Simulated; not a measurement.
**CaZnSi2O6: ¹⁷O NMR of the central transition**

Cell: a computed structure from the Materials Project (it need not be an observed phase), taken as it stands.

```cif
data_CaZnSi2O6
_symmetry_space_group_name_H-M 'C2/c'
_symmetry_Int_Tables_number 15
_cell_length_a 9.9643
_cell_length_b 9.0983
_cell_length_c 5.3247
_cell_angle_alpha 90.000
_cell_angle_beta 106.321
_cell_angle_gamma 90.000
loop_
_atom_site_label
_atom_site_type_symbol
_atom_site_symmetry_multiplicity
_atom_site_Wyckoff_symbol
_atom_site_fract_x
_atom_site_fract_y
_atom_site_fract_z
Ca Ca 4 e 0.5000 0.2027 0.2500
Zn Zn 4 e 0.5000 0.5960 0.2500
Si Si 8 f 0.2862 0.0921 0.7307
O9 O 8 f 0.3489 0.0175 0.4971
O13 O 8 f 0.3613 0.2470 0.8234
O17 O 8 f 0.1164 0.9105 0.1439
```

One atom of each set is listed; the run and its k-mesh use a cell of 20 atoms with edges of 6.75, 6.75, 5.32 Å.

All values are calculated (DFT, r2SCAN, plane waves and PAW, scalar-relativistic, 500 eV cutoff, Γ-centred 3×3×4 k-points, Fermi–Dirac smearing 0.02 eV), not measured.

¹⁷O has I = 5/2 and Q = -25.58 mb (Pyykkö 2018); at 18.8 T its Larmor frequency is ν₀ = 108.6 MHz. Only the quadrupole interaction is simulated: positions count from each site's isotropic chemical shift, and J coupling is left out, as are shift anisotropy and dipolar coupling, which fast spinning averages.

Problem. What does the ¹⁷O spectrum (fast magic-angle spinning) show for each site?

Solution. 

```
site                                                first shell  C_Q (MHz)     η  P_Q (MHz)  δ_QIS (ppm)  breadth (kHz)
  O9  2 Si at 1.68–1.70 Å, angle 137°; also 2 Ca at 2.64–2.82 Å      -5.12  0.21       5.16        -13.6           3.34
 O13             1 Si at 1.61 Å, 1 Zn at 2.10 Å, 1 Ca at 2.34 Å      -3.90  0.09       3.91        -7.76           1.86
 O17   1 Si at 1.62 Å, 2 Zn at 2.09–2.21 Å; also 1 Ca at 2.37 Å      -3.24  0.44       3.34        -5.68           1.43
```

δ_QIS = −(ν_Q²/30ν₀²)[I(I+1) − 3/4](1 + η²/3) × 10⁶ ppm with ν_Q = 3|C_Q|/[2I(2I−1)]; it falls as 1/B₀² in ppm, and the breadth as 1/B₀ in kHz.

At O13 and O17 V_zz points along its shortest bond, to Si (within 11°) in each case. At O9 V_zz runs parallel to the line that joins its two neighbours (within 5°).

At this cell the r2SCAN pressure is -6 GPa, so with r2SCAN the cell would shrink if it were relaxed. The entry's cell may itself be off. The largest force is 0.4 eV/Å, so the atoms aren't at the calculated equilibrium and relaxing them would move these values.

Hardware: 1 thread of Intel Xeon Platinum 8488C (Sapphire Rapids) (x86_64; 2 cores open to the job, memory cap 2.5 GiB, no GPU), a shared host with a load of 0.5 a core. Wall time 53 s, CPU time 53 s, peak memory 1.1 GiB.
